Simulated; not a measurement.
**NaHg$_{2}$: Boltzmann equation against the high-temperature formula, calculated with an electronic-structure code**

Space group P6/mmm (No. 191), 3 atoms in the cell of the first input below: a = 5.194 Å, b = 5.194 Å, c = 3.333 Å, α = 90.00°, β = 90.00°, γ = 120.00°.

The structure is a measured one, not always of the ambient phase, relaxed without spin–orbit coupling to zero pressure (pressure 0.0 GPa with this functional, without spin–orbit coupling). Functional: PBE.

Input:

```yaml
crystal:
  lattice:
    - [5.1939575207, 0.0, 0.0]
    - [-2.5969787603, 4.4980991591, 0.0]
    - [0.0, 0.0, 3.3328410113]
  atoms:
    - { symbol: Na, position: [0.0, 0.0, 0.0] }
    - { symbol: Hg, position: [0.3333333333, 0.6666666667, 0.5] }
    - { symbol: Hg, position: [0.6666666667, 0.3333333333, 0.5] }
basis:
  ecutwfc: 420
  ecutrho_ratio: 4
kpoints:
  mp_grid: { grid: [8, 8, 10] }
hamiltonian:
  xc: pbe
scf:
  occupations: { method: methfessel_paxton, width: 0.2 }
output: {}
phonons:
  supercell: [2, 2, 2]
  qpath:
    path:
      - [[0.0, 0.0, 0.0], [0.5, 0.0, 0.0], [0.33333333, 0.33333333, 0.0], [0.0, 0.0, 0.0], [0.0, 0.0, 0.5], [0.5, 0.0, 0.5], [0.33333333, 0.33333333, 0.5], [0.0, 0.0, 0.5]]
      - [[0.5, 0.0, 0.5], [0.5, 0.0, 0.0]]
      - [[0.33333333, 0.33333333, 0.5], [0.33333333, 0.33333333, 0.0]]
    npoints: 6
  electrical_resistivity: { mesh: [16, 16, 20], temperatures: [50, 100, 200, 300, 500] }
  superconductivity: { mesh: [16, 16, 20], eliashberg_equations: false }
```

```bash
dft run input.yaml --threads 8 --pin off --max-ram 15360MiB --backend cpu --events-out ev --progress --plain --runs-dir out
```

Time: 3.7 min on 8 threads of Arm Neoverse V1, on a shared host, peak memory 6.9 GiB.

λ_tr,xx from the finest mesh down: 1.531, 1.593, 1.787. The next coarser mesh moves the resistivity at 300 K by 9 % along the axis that moves most.

The run gives λ_tr,xx = 1.531 and a Drude plasma energy ħω_p,xx = 5.65 eV.

Q: Estimate the resistivity along x at 300 K from the high-temperature formula.

A: ħ/τ = 2π λ_tr k_B T = 0.2487 eV and ρ = 1/(ε0 ω_p² τ) = 57.92 μΩ cm. The Boltzmann solution gives 43.88 μΩ cm, so the estimate is 32 % high.

```tsv
T (K)	ρ_xx (μΩ cm)	ρ_zz (μΩ cm)	formula, xx	R_H, field along x (10⁻¹¹ m³/C)	R_H, field along z (10⁻¹¹ m³/C)
50	6.79	3.79	9.65	-19.8	-30.5
100	14.34	8.02	19.31	-19.6	-31.3
200	29.14	16.29	38.62	-19.5	-31.4
300	43.88	24.52	57.92	-19.4	-31.5
500	73.42	40.98	96.54	-19.3	-31.5
```

R_H depends on the direction of the field. At 300 K the next coarser mesh moves R_H by up to 6 %.

At 50 K the solution is 0.7 times the linear formula, and at 500 K 0.76 times. The formula is meant for temperatures above the phonon energies and for bands that vary little within k_B T.

Caveats: a λ_tr over 1 leans on low phonons, which a supercell of eight cells or fewer samples poorly, so it can be far off; melting below the highest temperature wasn't checked; no spin-orbit coupling, which matters for these elements; not converged in the fine mesh; small supercell, couplings not converged in it.

The formula overshoots at every temperature, and the gap narrows only slightly on heating, so phonon freeze-out can't be its main cause. The formula assumes a rigidly shifted Fermi surface, whereas the full solution lets weakly scattered states carry more of the current, which lowers the resistivity. Uneven scattering over the Fermi surface is thus the probable reason. The almost linear rise already from 50 K fits soft vibrations of the heavy Hg atoms, which are largely classical by then.

Conduction is better along z throughout, by a nearly constant factor. This suggests an anisotropy set mainly by the Fermi velocities, perhaps through Hg p states overlapping along the short c axis, but without the plasma energy along z, anisotropic scattering can't be separated from it.

The negative Hall coefficients indicate a predominantly electron-like response. Their magnitudes exceed the free-electron value for the Na and Hg valence s electrons, so they probably reflect the shape and velocities of the real Fermi surface, and don't give a carrier count.
